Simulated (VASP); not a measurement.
A calculation with VASP 6.6.1 of TaSe2 (native input, structure from a POSCAR):

INCAR

```
SYSTEM = TaSe2
PREC = Accurate ; ENCUT = 500
EDIFF = 1E-7 ; ISMEAR = 0
SIGMA = 0.02 ; LREAL = .False.
LASPH = .True. ; NELM = 80
ALGO = Fast ; ISIF = 2
LWAVE = .False. ; LCHARG = .True.
GGA = PE ; LELF = .True.
LVHAR = .True.
```

The input KPOINTS:

```
regular mesh
0
Gamma
  9 9 4
  0 0 0
```

POSCAR

```
TaSe2
3.5098
    1.000013584392      0.000000000000      0.000000000000
   -0.500006792210      0.866037168215      0.000000000000
    0.000000000000      0.000000000000      1.880334734173
Ta Se
1 2
Direct
    0.0000000000      0.0000000000      0.0000000000
    0.3333333333      0.6666666667      0.2466072700
    0.6666666667      0.3333333333      0.7533927300
```

Potentials or basis: VASP PAW PBE potentials, release 64 (Ta, Se).

Launch:

```bash
$ cat potpaw_PBE.64/Ta/POTCAR potpaw_PBE.64/Se/POTCAR > POTCAR
$ mpirun -np 1 vasp_std > vasp.out
```

The cell is a database's computed one.

Task: Write the same calculation in another form: ASE script, structure from a POSCAR.

Result: As run:

run.py

```python
from ase.calculators.vasp import Vasp
from ase.dft.bandgap import bandgap
from ase.io import read

atoms = read('POSCAR')
calc = Vasp(
    directory='calc',
    xc='pbe',
    pp='PBE',
    setups='minimal',
    prec='Accurate',
    encut=500,
    ediff=1e-07,
    ismear=0,
    sigma=0.02,
    lreal=False,
    lasph=True,
    nelm=100,
    algo='Fast',
    isif=2,
    lwave=False,
    lcharg=False,
    kpts=[9, 9, 4],
    gamma=True,
)
atoms.calc = calc

print('energy (eV):', atoms.get_potential_energy())
print('free energy (eV):', atoms.get_potential_energy(force_consistent=True))
print('forces (eV/A):')
print(atoms.get_forces())
print('stress (eV/A^3, Voigt):', atoms.get_stress())
print('Fermi level (eV):', calc.get_fermi_level())
gap, top, bottom = bandgap(calc)
print('band gap (eV):', gap, 'from (spin, k, band)', top, 'to', bottom)
```

File POSCAR:

```
TaSe2
1.0
    3.5098476785      0.0000000000      0.0000000000
   -1.7549238393      3.0396172530      0.0000000000
    0.0000000000      0.0000000000      6.5995988500
Ta Se
1 2
Direct
    0.0000000000      0.0000000000      0.0000000000
    0.3333333333      0.6666666667      0.2466072700
    0.6666666667      0.3333333333      0.7533927300
```

Potentials or basis: VASP PAW PBE potentials, release 64 (Ta, Se).

Run with:

```console
$ python run.py
```

Both were run:

|  | native input, structure from a POSCAR | ASE script, structure from a POSCAR |
| --- | --- | --- |
| Pressure | 0.9 GPa | 0.9 GPa |
| Largest force | 0.279 eV/Å | 0.279 eV/Å |
| Band gap on the k mesh | none (metal or under the smearing width) | none (metal or under the smearing width) |

Keys that steer only the numerical path or the files written may differ.

Caveat: this functional lacks dispersion, which binds the layers, so the pressure and a relaxed spacing across them are unreliable.

Timing: of two timed runs behind this (PBE single point; inputs of 3 atoms), the shorter needed 38 s of wall time and the longer 44 s, on one MPI rank of Intel Xeon Platinum 8259CL (Skylake/Cascade Lake). The hosts were shared, so the times are rough.
